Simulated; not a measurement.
A crystal relaxed with r2SCAN+rVV10 has space group Pmmn:1 (No. 59) and a = 3.143 Å, b = 3.611 Å, c = 7.784 Å.

| atom | site | x | y | z |
| --- | --- | --- | --- | --- |
| Al | 2b | 0.0000 | 0.5000 | 0.1056 |
| Cl | 2a | 0.5000 | 0.5000 | 0.3204 |
| Xx | 2a | 0.5000 | 0.5000 | 0.9504 |

The r2SCAN gap is indirect, 6.70 eV (Z–U (0.84 of the way from Z) to Γ), below the direct gap of 6.96 eV at Γ. HSE06 gives an indirect gap of 7.41 eV, from Z–U (0.84 of the way from Z) to Γ; the least direct gap is 7.61 eV at Γ. Meshes: r2SCAN 8×8×4, HSE06 6×4×2. r2SCAN's ε∞ is 3.2, 2.7 and 2.9 along x, y and z.

Problem. Which element is Xx?
A. S
B. O
C. Te
D. Se

Solution. B. Xx is O: AlOCl (started from an entry of an open crystallographic database). Al has 4 O at 1.86–1.98 Å and 2 Cl at 2.29 Å; Cl has 2 Al at 2.29 Å; O has 4 Al at 1.86–1.98 Å.

(Simulation; spin polarisation is off.)

Where an edge lies off the special points, it is a point of the mesh or the k point where a search put PBE's edge or least direct gap, reused for the other functionals, whose own edges may lie a little apart.

The meshes of the hybrids are coarse, so their gaps aren't converged to the digits shown.

Cost: 8 timed runs behind this (inputs of 6 atoms) took 3.8 to 81 s of wall time each (median 22 s), on 2 threads of AMD EPYC 7R13 (Zen 3), plus one NVIDIA H100 GPU for 2 of the runs. The hosts were shared with other jobs. The program was a development build.
